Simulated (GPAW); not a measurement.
TiGe2:

```xyz
6
Lattice="0.0000 4.2970 4.4320 2.5150 0.0000 4.4320 2.5150 4.2970 0.0000" Properties=species:S:1:pos:R:3 pbc="T T T"
Ge    3.7725    6.4455    8.1283
Ge    3.7725    6.4455    5.1677
Ge    2.5150    4.2970    2.9517
Ge    2.5150    4.2970    5.9123
Ti    1.2575    2.1485    2.2160
Ti    0.0000    0.0000    0.0000
```

Base run:

| Quantity | Value |
| --- | --- |
| Program | GPAW 26.7.0 |
| Functional | r2SCAN |
| Potentials or basis | GPAW PAW data sets (gpaw-data 1.2.1) |
| Cutoff | 600 eV |
| Basis | pw |
| k mesh | 5 × 5 × 5 |
| Occupations | fermi-dirac, width 0.05 eV |
| Spin | no spin polarisation |

Its results: pressure 0.0 GPa; largest force 0.069 eV/Å.

The run is repeated on the same cell with these changes: functional from r2SCAN to LDA; potentials or basis from GPAW PAW data sets (gpaw-data 1.2.1) to the program's PAW data sets (release 1.2.1) made for this functional. What comes out?

Pressure -5.4 GPa; largest force 0.136 eV/Å.

Caveats: the PAW data sets were made with another functional, which shifts forces and pressure a little (some runs).

Not every run made on this cell is shown here.

Wall time of the runs with 6 atoms in the input: LDA band structure, 7.7 min; r2SCAN band structure, 25 min. They ran on one thread of Arm Neoverse V1. This isn't a like-for-like benchmark. The hosts were shared with other jobs.
